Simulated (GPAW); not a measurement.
# FeSi2 (Linzhiite) (P4/mmm) in GPAW: equation of state with r2SCAN

Aim: the equation of state of FeSi2 (Linzhiite) with r2SCAN.

Program: GPAW 26.7.0. These are calculated values, not measurements. Logs are shortened: lines on timing, memory, paths and dates and some standing lists are left out, and cuts for length are marked. The log counts tension as positive stress, the text compression.

**1. Starting point**

The structure is tetragonal, space group P4/mmm (No. 123). The conventional cell has a = 2.684 Å, b = 2.684 Å, c = 5.128 Å, α = 90.00°, β = 90.00°, γ = 90.00°. Fe (site symmetry 4/mmm) has 8 Si at 2.35 Å and 4 Fe at 2.68 Å as nearest neighbours. Si (site symmetry 4mm) is surrounded by 4 Fe at 2.35 Å and 5 Si at 2.36 to 2.68 Å.

**2. Equation of state, r2SCAN, collinear spin, ferromagnetic start**

Contents of run.py:

```python
from ase import Atoms
from ase.eos import EquationOfState
from ase.io import Trajectory
from ase.units import GPa
from ase.parallel import parprint
from gpaw import GPAW, PW

atoms = Atoms(['Fe', 'Si', 'Si'],
              cell=[[2.684, 0.0, 0.0],
                    [0.0, 2.684, 0.0],
                    [0.0, 0.0, 5.128]],
              scaled_positions=[[0.0, 0.0, 0.0],
                                [0.5, 0.5, 0.73],
                                [0.5, 0.5, 0.27]],
              pbc=True)
atoms.set_initial_magnetic_moments([3.0, 0.0, 0.0])

traj = Trajectory('eos.traj', 'w')
volumes, energies = [], []
for x in [0.94, 0.96, 0.98, 1.0, 1.02, 1.04, 1.06]:
    a = atoms.copy()
    a.set_cell(atoms.cell * x**(1 / 3), scale_atoms=True)
    calc = GPAW(mode=PW(600),
                xc='MGGA_X_R2SCAN+MGGA_C_R2SCAN',
                kpts={'size': (8, 8, 4), 'gamma': True},
                occupations={'name': 'fermi-dirac', 'width': 0.05},
                nbands=19,
                convergence={'density': 1e-05, 'energy': 1e-05},
                maxiter=150,
                txt=f'eos-{x:.2f}.txt')
    a.calc = calc
    energies.append(a.get_potential_energy(force_consistent=True))
    volumes.append(a.get_volume())
    p = -a.get_stress()[:3].mean() / GPa
    calc.write(f'eos-{x:.2f}.gpw')
    traj.write(a)
    parprint(f'{x:.2f} {volumes[-1]:10.4f} A^3 {energies[-1]:14.6f} eV {p:9.3f} GPa', flush=True)

v0, e0, B = EquationOfState(volumes, energies, eos='birchmurnaghan').fit()
parprint(f'V0 = {v0:.4f} A^3, E0 = {e0:.6f} eV, B0 = {B / GPa:.2f} GPa')
```

Potentials or basis: GPAW PAW data sets (gpaw-data 1.2.1), pw.

Started as:

```
$ OMP_NUM_THREADS=1 mpirun -n 4 gpaw python run.py
```

Output:

```text
__  _  _
 | _ |_)|_||  |
 |__||  | ||/\| - 26.7.0

Input parameters:
  mode=PW(ecut=600.0),
  convergence={'density': 1e-05, 'energy': 1e-05},
  kpts=MonkhorstPack(size=(8, 8, 4), gamma=True),
  maxiter=150,
  nbands=19,
  occupations=Occupations(name='fermi-dirac', width=0.05),
  xc=XC(name='MGGA_X_R2SCAN+MGGA_C_R2SCAN')

Diagonalizing LCAO Hamiltonian
Converting LCAO to pw mode
   .-----.
  /|     |
 * |     |
 | | Si  |
 | |     |
 | | Si  |
 | .-----.
 |/     /
 Fe----*

Atoms  # Å, Bohr magnetons
|   | symbol |        x |        y |        z |    initial magnetic moments |
|---|--------|----------|----------|----------|-----------------------------|
| 0 |     Fe | 0.000000 | 0.000000 | 0.000000 | ( 0.0000,  0.0000,  3.0000) |
| 1 |     Si | 1.314605 | 1.314605 | 3.667022 | ( 0.0000,  0.0000,  0.0000) |
| 2 |     Si | 1.314605 | 1.314605 | 1.356296 | ( 0.0000,  0.0000,  0.0000) |

Unit cell  # Å
| periodic |        x |        y |        z |  lengths |    angles |
|----------|----------|----------|----------|----------|-----------|
|      yes | 2.629209 | 0.000000 | 0.000000 | 2.629209 | 90.000000 |
|      yes | 0.000000 | 2.629209 | 0.000000 | 2.629209 | 90.000000 |
|      yes | 0.000000 | 0.000000 | 5.023318 | 5.023318 | 90.000000 |

Number of symmetries: 16
Symmetry operations  # r_c * U_cc + t_c -> r_c
|    | kind |            matrix            |
|----|------|------------------------------|
|  0 |  E   |  1, 0, 0,  0, 1, 0,  0, 0, 1 |
|  1 |  σ   |  1, 0, 0,  0, 1, 0,  0, 0,-1 |
|  2 |  σ   |  1, 0, 0,  0,-1, 0,  0, 0, 1 |
|  3 |  C2  |  1, 0, 0,  0,-1, 0,  0, 0,-1 |
|  4 |  σ   |  0, 1, 0,  1, 0, 0,  0, 0, 1 |
|  5 |  C2  |  0, 1, 0,  1, 0, 0,  0, 0,-1 |
|  6 |  C4  |  0, 1, 0, -1, 0, 0,  0, 0, 1 |
|  7 |  S4  |  0, 1, 0, -1, 0, 0,  0, 0,-1 |
|  8 |  C4  |  0,-1, 0,  1, 0, 0,  0, 0, 1 |
|  9 |  S4  |  0,-1, 0,  1, 0, 0,  0, 0,-1 |
| 10 |  σ   |  0,-1, 0, -1, 0, 0,  0, 0, 1 |
| 11 |  C2  |  0,-1, 0, -1, 0, 0,  0, 0,-1 |
| 12 |  σ   | -1, 0, 0,  0, 1, 0,  0, 0, 1 |
| 13 |  C2  | -1, 0, 0,  0, 1, 0,  0, 0,-1 |
| 14 |  C2  | -1, 0, 0,  0,-1, 0,  0, 0, 1 |
| 15 |  i   | -1, 0, 0,  0,-1, 0,  0, 0,-1 |

BZ-sampling:
  Number of BZ points: 256
  Number of IBZ points: 45

  Monkhorst-Pack size: [8, 8, 4]
  Monkhorst-Pack shift: [0.0625, 0.0625, 0.125]

K-points  # in reciprocal-cell coordinates
|     |                                coordinates |     weight |
|-----|--------------------------------------------|------------|
|   0 | (  0.00000000,   0.00000000,   0.00000000) | 0.00390625 |
|   1 | (  0.00000000,   0.00000000,   0.25000000) | 0.00781250 |
|   2 | (  0.00000000,   0.00000000,   0.50000000) | 0.00390625 |
|   3 | (  0.12500000,   0.00000000,   0.00000000) | 0.01562500 |
|   4 | (  0.12500000,   0.00000000,   0.25000000) | 0.03125000 |
|   5 | (  0.12500000,   0.00000000,   0.50000000) | 0.01562500 |
|   6 | (  0.12500000,   0.12500000,   0.00000000) | 0.01562500 |
|   7 | (  0.12500000,   0.12500000,   0.25000000) | 0.03125000 |
|   8 | (  0.12500000,   0.12500000,   0.50000000) | 0.01562500 |
|   9 | (  0.25000000,   0.00000000,   0.00000000) | 0.01562500 |
| ... |                                            |            |
|  44 | (  0.50000000,   0.50000000,   0.50000000) | 0.00390625 |

Plane wave coefficients: 1205
Cutoff: 600.0 eV

Spin-components: 2 (collinear spins)
Bands:           19
Projectors:      16
Spin-degeneracy: 1
Datatype:        complex128

Parallelization:
  kpt:    4
  domain: 1
  band:   1

Density:
  Valence electrons: 16.0
  Components: 2
  Grid points: [15 15 30]
  Charge: 0.0  # |e|

Potential:
  Grid points: [15 15 30]

species:
  Fe:
    name:    Iron
    Z:       26.0
    valence: 8
    core:    18
    charge:  0.0  # [|e|]
    compensation charges:
      type: gauss
      rc: 0.33  # [Å]
      lmax: 2
    cutoffs:
      filter: 2.06  # [Å]
      core: 2.67  # [Å]
    projectors
    | kind |    occ | energy [eV] | rcut [Å] |
    |------|--------|-------------|----------|
    |   4s |  2.000 |      -5.291 |    1.164 |
    |   4p |  0.000 |      -1.326 |    1.058 |
    |   3d |  6.000 |      -7.505 |    1.058 |
    |    s |        |      21.920 |    1.164 |
    |    p |        |      25.885 |    1.058 |
    |    d |        |      19.706 |    1.058 |

    Using partial waves for Fe as LCAO basis

  Si:
    name:    Silicon
    Z:       14.0
    valence: 4
    core:    10
    charge:  0.0  # [|e|]
    compensation charges:
      type: gauss
      rc: 0.33  # [Å]
      lmax: 2
    cutoffs:
      filter: 1.86  # [Å]
      core: 2.06  # [Å]
    projectors
    | kind |    occ | energy [eV] | rcut [Å] |
    |------|--------|-------------|----------|
    |   3s |  2.000 |     -10.812 |    1.058 |
    |   3p |  2.000 |      -4.081 |    1.058 |
    |    s |        |      16.399 |    1.058 |
    |    p |        |      23.130 |    1.058 |
    |    d |        |       0.000 |    1.058 |

    Using partial waves for Si as LCAO basis

Reference energy: -50392.143100  # eV

eigensolver:
  PPCG
  Converge bands: occupied
  niter=2

density mixing:
  MSR1-Mixer
  Pratt-step length: 0.05
  Maximum mixing coefficient: 0.75
  Old densities: 10
  SVD Regularization: 0.005
  Good broyden scale: 1.0
  Trust region scale: 1.0
  Backstep threshold: 4.0
  History deletion threshold: 6.0
  Fourier metric: weight=20.0, sigma=0.015

occupation numbers:
  Fermi-Dirac:
    width: 0.0500  # eV

poisson solver:
  ecut: 4800.0  # eV

xc functional:
  name: MGGA_X_R2SCAN+MGGA_C_R2SCAN with 2 nearest neighbor stencil

convergence criteria:
- Maximum integral of absolute [dens]ity change: 1e-05 electrons / valence electron
- Maximum [total energy] change in last 3 cyles: 1e-05 eV / valence electron
- Maximum integral of absolute [eigenst]ate change: 4e-08 eV^2 / valence electron
maximum number of iterations: 150

SCF iterations
|iter     | |      energy | eigst |  dens |  magmom |
|---------|-|-------------|-------|-------|---------|
|iter:   1| |  -31.971006 | +0.67 |       |  +3.0068|
|iter:   2| |  -31.183744 | -1.08 | -0.62 |  +2.9168|
|iter:   3| |  -31.326084 | -1.83 | -0.70 |  +2.4024|
|iter:   4| |  -31.723023 | -1.89 | -0.90 |  +1.6198|
|iter:   5| |  -31.959076 | -2.06 | -1.22 |  +0.8318|
|iter:   6| |  -32.058734 | -2.21 | -1.28 |  -0.0120|
|iter:   7| |  -32.113848 | -2.55 | -1.36 |  +0.3692|
|iter:   8| |  -32.143107 | -3.12 | -1.71 |  +0.0942|
|iter:   9| |  -32.153630 | -3.22 | -1.93 |  +0.1299|
|iter:  10| |  -32.155690 | -3.78 | -2.41 |  +0.0980|
|iter:  11| |  -32.155973 | -5.07 | -2.77 |  +0.1252|
|iter:  12| |  -32.155994 | -5.21 | -3.11 |  +0.1123|
|iter:  13| |  -32.156009c| -6.03 | -3.41 |  +0.1173|
|iter:  14| |  -32.156008c| -7.24 | -3.90 |  +0.1170|
|iter:  15| |  -32.156006c| -7.52c| -4.12 |  +0.1159|
|iter:  16| |  -32.156005c| -7.64c| -4.95 |  +0.1159|
|iter:  17| |  -32.156005c| -8.02c| -5.30c|  +0.1159|

Converged in 17 steps
Energy contributions relative to reference atoms: (reference = -50392.143100)

Energy contributions:
  Kinetic:          29.577807
  Coulomb:         -20.834548
  Zero:              0.014908
  External:          0.000000
  Xc:              -40.910982
  Entropy:          -0.006380
  Spinorbit:         0.000000
  ----------------------------
  Free energy:     -32.159195
  Extrapolated:    -32.156005

dipole moment: (-6.395011, -6.395011, -12.218187)  # |e|*Ang

Total magnetic moment: (0.000000, 0.000000, 0.115917)

Local magnetic moments
|        x |        y |         z |
|----------|----------|-----------|
| 0.000000 | 0.000000 |  0.135014 |  # Fe   0
| 0.000000 | 0.000000 | -0.004628 |  # Si   1
| 0.000000 | 0.000000 | -0.004628 |  # Si   2

Fermi level: 11.623
Eigenvalues  # (at kpt = [0.000, 0.000, 0.000])
| band index |      eig [eV] | occ [0-1] |      eig [eV] | occ [0-1] |
|------------|---------------|-----------|---------------|-----------|
|          0 |        -3.680 |     1.000 |        -3.697 |     1.000 |
|          1 |         1.641 |     1.000 |         1.614 |     1.000 |
|          2 |         2.729 |     1.000 |         2.742 |     1.000 |
|          3 |         7.489 |     1.000 |         7.806 |     1.000 |
|          4 |         9.669 |     1.000 |         9.829 |     1.000 |
|          5 |         9.807 |     1.000 |         9.903 |     1.000 |
[... 8 lines left out ...]
|         14 |        22.578 |     0.000 |        22.583 |     0.000 |
|         15 |        22.578 |     0.000 |        22.583 |     0.000 |
|        ... |               |           |               |           |
|         18 |        27.757 |     0.000 |        27.743 |     0.000 |

No gap
No difference between direct/indirect transitions

Stress tensor  # eV/Ang^3
|         x |         y |         z |
|-----------|-----------|-----------|
| -0.099903 |  0.000000 |  0.000000 |
|  0.000000 | -0.099903 |  0.000000 |
|  0.000000 |  0.000000 | -0.103113 |

# Writing to eos-0.94.gpw (mode='')
```

Wall time 5.2 min (4 MPI ranks of Arm Neoverse V1, shared host); peak memory 0.53 GiB.

What came out:

```
Equilibrium volume                        : 12.41 Å³/atom (rough: see the caveat)
Bulk modulus at fixed shape and positions : 200 GPa (rough)
```

Energy against volume, from the lowest point:
| volume (Å³/atom) | energy (meV/atom) |
| --- | --- |
| 11.575 | 39.41 |
| 11.821 | 18.61 |
| 12.068 | 5.75 |
| 12.314 | 0.00 |
| 12.560 | 0.64 |
| 12.806 | 6.99 |
| 13.053 | 18.49 |

Caveat: the cell was scaled at fixed shape and fractional positions, which overstates the stiffness of a crystal with free parameters, most of all of layers and chains; the PAW data sets were made with another functional, which shifts forces and pressure a little.
